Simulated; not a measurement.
## TaTl₃S₄, a database entry at a rescaled volume

```
S Tl Ta
1.0
    -3.88807    3.88807    3.88807
     3.88807   -3.88807    3.88807
     3.88807    3.88807   -3.88807
S Tl Ta
4 3 1
Direct
  0.36000 0.36000 0.36000
  0.64000 0.00000 0.00000
  0.00000 0.00000 0.64000
  0.00000 0.64000 0.00000
  0.00000 0.50000 0.50000
  0.50000 0.00000 0.50000
  0.50000 0.50000 0.00000
  0.00000 0.00000 0.00000
```

Method: PBE, no spin polarisation; PAW, plane waves to 420 eV, 5×5×5 Γ-centred mesh, fermi-dirac occupations (width 0.1 eV), atoms fixed.

What is the formation energy?

-0.62 eV an atom against the elements' usual phases (free molecules for gases, crystals otherwise, with no correction for O₂ or N₂), so it is bound against them; other compounds may still compete. Relaxing would lower it.

Which element gives electrons and which takes them?

Bader charges in e: Ta +1.92, Tl +0.59, S -0.92. In the mean Ta gives up most and S takes most.

Metal or insulator? Give the gap.

The gap is 2.28 eV, direct at the points sampled.

Where is the largest force?

The largest is on S2 (and as large on other atoms): 2.13 eV/Å, components (-1.23, 1.23, 1.23). It makes 0° with the line to a nearest neighbour, Ta8 at 2.42 Å, pointing towards it.

What do density and ELF say about some of the short contacts?

S–Ta at 2.42 Å: least valence density 0.61 e/Å³ and ELF 0.40 there. Tl–S at 3.18 Å: least valence density 0.14 e/Å³ and ELF 0.15 there, a closed-shell (ionic or weak) contact. Both are smooth PAW fields, read partly inside the augmentation spheres.

Origin: a database entry at a rescaled volume. Caveats: no spin-orbit coupling, which can shift this gap by tenths of an eV; forces this large suggest misplaced atoms in the database entry; atoms or cell far from equilibrium.

Timing: the run behind this (8 atoms in its input) took 80 s of wall time on one thread (processor not recorded). The program was a development build.
